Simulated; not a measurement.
Na$_{3}$Al under strains and displacements

These are results of an electronic-structure code, DFT PBEsol, scalar-relativistic, plane waves, PAW, not measurements.

Settings: cutoff 420 eV, Γ-centred mesh 10×10×10 on the computed 4-atom cell, Gaussian smearing of 0.10 eV; no spin polarisation.

Reference cell:

```
CELL_PARAMETERS angstrom
0.00000 3.83300 3.83300
3.83300 0.00000 3.83300
3.83300 3.83300 0.00000
ATOMIC_POSITIONS crystal
Na 0.25000 0.25000 0.25000
Na 0.75000 0.75000 0.75000
Na 0.50000 0.50000 0.50000
Al 0.00000 0.00000 0.00000
```

Each variant moves atoms of this cell by the vectors given, if any (Å), and then applies a symmetric strain (tensor components, Cartesian axes). The reference cell isn't relaxed at this level. Energies are per atom at zero smearing, counted from the lowest variant. Pressure is positive in compression.

1. strain (xx yy zz yz xz xy, %) 2.41 2.41 2.41 0.00 0.00 0.00
2. strain (xx yy zz yz xz xy, %) -3.70 -3.47 -3.28 -0.13 0.25 0.50; moves: Na1 (-0.162, 0.012, -0.007); Na2 (0.087, -0.042, -0.056); Na3 (-0.042, 0.032, -0.097); Al4 (0.117, -0.002, 0.159)
3. strain (xx yy zz yz xz xy, %) 0.21 0.21 0.21 0.00 0.00 0.00
4. strain (xx yy zz yz xz xy, %) 4.99 4.99 4.99 0.00 0.00 0.00

```json
{"variant": "1", "ΔE (meV/atom)": "?", "P (GPa)": "?", "largest force (eV/Å)": "?", "gap on mesh (eV)": "?", "space group": "?"}
{"variant": "2", "ΔE (meV/atom)": "32.0", "P (GPa)": "1.92", "largest force (eV/Å)": "0.45", "gap on mesh (eV)": "0", "space group": "P1"}
{"variant": "3", "ΔE (meV/atom)": "0.0", "P (GPa)": "-0.42", "largest force (eV/Å)": "0.00", "gap on mesh (eV)": "0", "space group": "Fm-3m"}
{"variant": "4", "ΔE (meV/atom)": "33.0", "P (GPa)": "-1.87", "largest force (eV/Å)": "0.00", "gap on mesh (eV)": "0", "space group": "Fm-3m"}
```

Give the withheld rows.

```
variant  ΔE (meV/atom) P (GPa) largest force (eV/Å) gap on mesh (eV) space group
      1           10.1    -1.21                  0.00                 0        Fm-3m
```

Time and hardware: 4 timed runs behind this (PBEsol single point; inputs of 4 atoms) took 9 s to 2.2 min of wall time each, on one thread (processor not recorded). Launch command: `dft run input.yaml --threads 1 --pin off --max-ram 1331MiB --backend cpu --events-out ev --progress --plain --runs-dir out`. The program was a development build.
